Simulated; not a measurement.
Input, command and steps of a relaxation.

```yaml
crystal:
  lattice:
    - [-1.5553540734, 1.5553540734, 8.408286563]
    - [1.5553540734, -1.5553540734, 8.408286563]
    - [1.5553540734, 1.5553540734, -8.408286563]
  atoms:
    - { symbol: B, position: [0.3438858973, 0.3438858973, 0.0] }
    - { symbol: B, position: [0.0938858973, 0.5938858973, 0.5] }
    - { symbol: B, position: [0.4061141027, 0.9061141027, 0.5] }
    - { symbol: B, position: [0.6561141027, 0.6561141027, 0.0] }
    - { symbol: W, position: [0.1968768156, 0.1968768156, 0.0] }
    - { symbol: W, position: [0.9468768156, 0.4468768156, 0.5] }
    - { symbol: W, position: [0.5531231844, 0.0531231844, 0.5] }
    - { symbol: W, position: [0.8031231844, 0.8031231844, 0.0] }
basis:
  ecutwfc: 420
kpoints:
  mp_grid: { grid: [16, 16, 16] }
hamiltonian:
  xc: pbe
scf:
  occupations: { method: gaussian, width: 0.1 }
output:
  forces: true
  stress: true
  eigenvalues: true
relax:
  adjacent_minimum: "off"
  f_tol: 0.01
  max_steps: 30
  cell: { stress_tol: 0.1, fix: [volume] }
```

```bash
dft run input.yaml --threads 2 --pin off --max-ram 5120MiB --backend cpu --events-out ev --progress --plain --runs-dir out
```

All numbers below come from an electronic-structure code, DFT PBE, scalar-relativistic, plane waves, PAW.

The volume is held at 0.97 times that of the relaxed cell.

Of 4 frames 3 are shown, positions in Å and forces in eV/Å; the SCF threshold varies from step to step. Steps run on the plane waves of an earlier cell, with a Pulay correction in the pressure. The basis is chosen afresh for the last frame, the zero of the energies, and at times for earlier ones too; energy and pressure step there, also at an unchanged geometry.

```xyz
8
Lattice="-1.5554 1.5554 8.4083 1.5554 -1.5554 8.4083 1.5554 1.5554 -8.4083" Properties=species:S:1:pos:R:3:forces:R:3 pbc="T T T" step=1 free_energy_over_end_meV_per_atom=0.07 pressure_GPa=11.15
B     0.0000    0.0000    5.7830    0.0000    0.0000   -0.0222
B     1.5554    0.0000    1.5788    0.0000    0.0000   -0.0222
B     1.5554    0.0000    6.8294    0.0000    0.0000    0.0222
B     0.0000    0.0000   11.0336    0.0000    0.0000    0.0222
W     0.0000    0.0000    3.3108    0.0000    0.0000    0.0991
W     0.0000    1.5554    7.5149    0.0000    0.0000    0.0991
W     0.0000    1.5554    0.8933    0.0000    0.0000   -0.0991
W     0.0000    0.0000   13.5058    0.0000    0.0000   -0.0991
8
Lattice="-1.5548 1.5548 8.4143 1.5548 -1.5548 8.4143 1.5548 1.5548 -8.4143" Properties=species:S:1:pos:R:3:forces:R:3 pbc="T T T" step=2 free_energy_over_end_meV_per_atom=0.07 pressure_GPa=11.02
B     0.0000    0.0000    5.7873    0.0000    0.0000    0.0050
B     1.5548    0.0000    1.5801    0.0000    0.0000    0.0050
B     1.5548    0.0000    6.8341    0.0000    0.0000   -0.0050
B     0.0000    0.0000   11.0413    0.0000    0.0000   -0.0050
W     0.0000    0.0000    3.3185    0.0000    0.0000   -0.0932
W     0.0000    1.5548    7.5256    0.0000    0.0000   -0.0932
W     0.0000    1.5548    0.8887    0.0000    0.0000    0.0932
W     0.0000    0.0000   13.5101    0.0000    0.0000    0.0932
8
Lattice="-1.5552 1.5552 8.4103 1.5552 -1.5552 8.4103 1.5552 1.5552 -8.4103" Properties=species:S:1:pos:R:3:forces:R:3 pbc="T T T" step=4 free_energy_over_end_meV_per_atom=0.00 pressure_GPa=11.08
B     0.0000    0.0000    5.7843    0.0000    0.0000   -0.0063
B     1.5552    0.0000    1.5791    0.0000    0.0000   -0.0063
B     1.5552    0.0000    6.8312    0.0000    0.0000    0.0063
B     0.0000    0.0000   11.0364    0.0000    0.0000    0.0063
W     0.0000    0.0000    3.3143    0.0000    0.0000    0.0005
W     0.0000    1.5552    7.5195    0.0000    0.0000    0.0005
W     0.0000    1.5552    0.8908    0.0000    0.0000   -0.0005
W     0.0000    0.0000   13.5063    0.0000    0.0000   -0.0005
```

The run took 100 s on 2 threads of Arm Neoverse V2, on a shared host, peak memory 1 GiB.

Spin–orbit coupling is left out, which can shift energies with elements as heavy as these.